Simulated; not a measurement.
GaP:

```
Ga P
1.0
     3.84172    0.00000    0.00000
    -1.92086    3.32703    0.00000
     0.00000    0.00000    6.33293
Ga P
2 2
Direct
  0.33333 0.66667 0.00005
  0.66667 0.33333 0.50005
  0.33333 0.66667 0.37395
  0.66667 0.33333 0.87395
```

Measurements of this composition are mostly on another form, of space group No. 216.

Base run:

| Quantity | Value |
| --- | --- |
| Program | unnamed code |
| Functional | HSE06 |
| Potentials or basis | built-in PAW |
| Cutoff | 420 eV (not typed: the program's choice for these potentials) |
| k mesh | 6 × 6 × 4 |
| Occupations | fermi-dirac, width 0.05 eV |
| Spin | no spin polarisation |

Its results: band gap on the k mesh 2.17 eV, direct; pressure 0.7 GPa.

**Question.** The run is repeated on the same cell with these changes: functional from HSE06 to PBE0. What comes out?

**Answer.** Band gap on the k mesh 2.83 eV, direct; pressure 0.5 GPa.

Caveats: the PAW data sets come from PBE, with cores solved anew for the run's functional, which leaves a small shift of forces and pressure; the thresholds are loose for stress.

Wall-clock times with 4 atoms in the input: HSE06 band structure, 72 s; PBE0 band structure, 2.2 min. They ran on one NVIDIA H100 GPU, with 2 threads of AMD EPYC 7R13 (Zen 3). The times give a sense of scale, and aren't a controlled comparison. The hosts were shared with other jobs. The program was a development build.
